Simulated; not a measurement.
**Sn2Ir: checking dH/dP = V**

The calculation used an electronic-structure code, DFT r2SCAN, scalar-relativistic, plane waves, PAW. Settings: 500 eV cutoff, 12×12×12 k-mesh, Gaussian smearing of 0.10 eV, no spin polarisation.

The relaxed crystal:

```yaml
crystal:
  lattice:
    - [0.00000, 3.18243, 3.18243]
    - [3.18243, 0.00000, 3.18243]
    - [3.18243, 3.18243, 0.00000]
  atoms:
    - { symbol: Sn, position: [0.25000, 0.25000, 0.25000] }
    - { symbol: Sn, position: [0.75000, 0.75000, 0.75000] }
    - { symbol: Ir, position: [0.00000, 0.00000, 0.00000] }
```

Cell and atoms were relaxed at each target pressure within the start's symmetry (Fm-3m), at zero temperature; other phases can be more stable under pressure. H = E + PV with P the target; E is the free energy at the smearing used, whose derivative the pressure is, per atom and counted from zero pressure.

Spin–orbit coupling is left out, which can shift energies with elements as heavy as these.

| P (GPa) | V (Å³/atom) | E − E0 (meV) | H − H0 (meV) |
| --- | --- | --- | --- |
| 0 | 21.487 | 0.0 | 0.0 |
| 1 | 21.324 | 0.5 | 133.6 |
| 4 | 20.880 | 7.3 | 528.6 |
| 12 | 19.925 | 53.9 | 1546.3 |
| 25 | 18.751 | 187.0 | 3112.8 |
| 50 | 17.219 | 537.1 | 5910.7 |
| 90 | 15.659 | 1203.2 | 9999.6 |

Question: Thermodynamics gives dH/dP = V along a relaxed path. Integrate V over P by the trapezoid rule and compare with the computed enthalpies.

Answer: With 1 eV/Å³ = 160.22 GPa, each step adds the mean volume times ΔP / 160.22:
```tsv
P (GPa)	∫V dP (meV)	H − H0 (meV)	difference (meV)
1	133.6	133.6	0.0
4	528.7	528.6	0.1
12	1547.5	1546.3	1.2
25	3116.6	3112.8	3.8
50	5922.9	5910.7	12.2
90	10027.1	9999.6	27.4
```

V(P) curves upward, so the trapezoid rule runs high; integrating a smooth curve through the same points (P as a polynomial of degree 4 in ln V) puts that excess at about 27.5 meV at 90 GPa, against the 27.4 meV found.

Question: At 90 GPa, how much of the enthalpy change is stored energy and how much is the PV term?

Answer: E rises by 1203 meV/atom and PV is 90 × 15.659 / 160.22 = 8796 meV/atom, so PV makes 88 % of ΔH. So between rival structures at high pressure a small difference in volume can outweigh the difference in energy: 1 % of this volume is worth 88.0 meV/atom at this pressure.

Question: What bulk modulus do the lowest pressures give?

Answer: From the pressures that the runs reached, -1.00 GPa (21.661 Å³) and 1.00 GPa (21.324 Å³), B = −ΔP/Δln V = 2.00 / 0.0157 = 128 GPa, a mean over that range.

Run times: 8 of the runs behind this (inputs of 3 atoms) needed 41 s to 1.7 min of wall time each (median 46 s), on one thread of Arm Neoverse V1 or Intel Xeon at 2.7 GHz. For example: r2SCAN cell relaxation, 1.7 min. Launch command: `dft run input.yaml --threads 1 --pin off --max-ram 2560MiB --backend cpu --events-out ev --progress --plain --runs-dir out`. The hosts were shared, and the program was a development build.
